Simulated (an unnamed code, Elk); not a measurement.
**Convergence of InTe**

```xyz
2
Lattice="0.0000 3.1198 3.1198 3.1198 0.0000 3.1198 3.1198 3.1198 0.0000" Properties=species:S:1:pos:R:3 pbc="T T T"
In    0.0000    0.0000    0.0000
Te    3.1198    3.1198    3.1198
```

Atoms are numbered in the order listed.

The conventional cell has a = 6.240 Å, b = 6.240 Å, c = 6.240 Å, α = 90.00°, β = 90.00°, γ = 90.00°. In (atom 1) is surrounded by 6 Te at 3.12 Å. Around Te (atom 2) lie 6 In at 3.12 Å.

The cell is the one relaxed in the Materials Project (mp-2597), not relaxed further here; entries there can be hypothetical.

Spin–orbit coupling is left out, though it moves levels of the heavy atoms by tenths of an eV or more.

Sphere radii of the base run: In 2.60, Te 2.60 bohr.

These are results of Elk 11.2.3 with local patches, DFT, PBE, all-electron APW+lo, Dirac cores, scalar-relativistic bands, not measurements.

The runs use a Γ-centred 9×9×9 k mesh, Fermi–Dirac smearing of 0.0544 eV, R·Kmax = 8 on the mean sphere radius, lmax = 10, no spin polarisation; the unnamed code's LAPW agrees with Elk's plain run of this crystal in finding no gap (where the two part, Elk's levels and gaps are left out). One setting is then changed at a time.

```csv
rgkmax,free energy less the base's (meV/atom),In1 1s below the Fermi level (eV),charge in the sphere of In1 (e),loops,basis size at Γ
8.0 (base),0.0,27733.51,47.248,17,213
4.5,3734,27732.31,47.150,17,59
6.5,398,27733.41,47.233,17,145
```

Wall time with 2 atoms in the input: unnamed code, 13 s, on one thread (processor not recorded). Time covers all that its run computed. The unnamed code was a development build.
